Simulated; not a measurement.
# MnI2: the effect of functional

Crystal: MnI2.

```
CELL_PARAMETERS angstrom
4.10378 0.00000 0.00000
-2.05189 3.55398 0.00000
0.00000 0.00000 6.72783
ATOMIC_POSITIONS crystal
I 0.66667 0.33333 0.75000
I 0.33333 0.66667 0.25000
Mn 0.00000 0.00000 0.00000
```

The cell isn't the ideal one: volume scaled by 0.96.

Alike in all runs:

| Quantity | Value |
| --- | --- |
| Program | unnamed code |
| Task | single point |
| Potentials or basis | all-electron LAPW, scalar-relativistic |
| Cutoff | 197 eV (chosen from the basis error) |
| Basis error allowed | 0.002 eV/atom |
| k mesh | 7 × 7 × 4 |
| Occupations | fermi-dirac, width 0.05 eV |
| Spin | collinear spin, ferromagnetic start |
| Starting moments | [0.0, 0.0, 4.0] μB |

**Question.** One run gave: gap on the mesh 0.75 eV; pressure -2.9 GPa; largest force 0.49 eV/Å. Which functional did it use?
A. LDA
B. r2SCAN
C. PBEsol

**Answer.** A.

```csv
functional,gap on the mesh (eV),pressure (GPa),largest force (eV/Å)
LDA,0.75,-2.9,0.49
PBEsol,0.98,-1.3,0.36
r2SCAN,2.00,0.9,0.17
```

Caveats: spin-orbit coupling is left out, which moves the levels of the heavy elements; an odd mesh through Γ misses points on the zone boundary, where band edges often lie; the cell's inner coordinates are idealised or old, which leaves forces on the atoms; this functional lacks dispersion, which binds the layers, so the pressure and a relaxed spacing across them are unreliable (some runs).

Wall time of the runs with 3 atoms in the input: LDA single point, 12 s; PBEsol single point, 15 s; r2SCAN single point, 19 s. They ran on 4 threads of Intel Xeon Platinum 8259CL (Skylake/Cascade Lake). Launch command: `dft run input.yaml --threads 4 --pin off --max-ram 12288MiB --backend cpu --events-out ev --progress --plain --runs-dir out`. Each time covers all that its run computed. The hosts were shared, so the times are rough. The program was a development build.
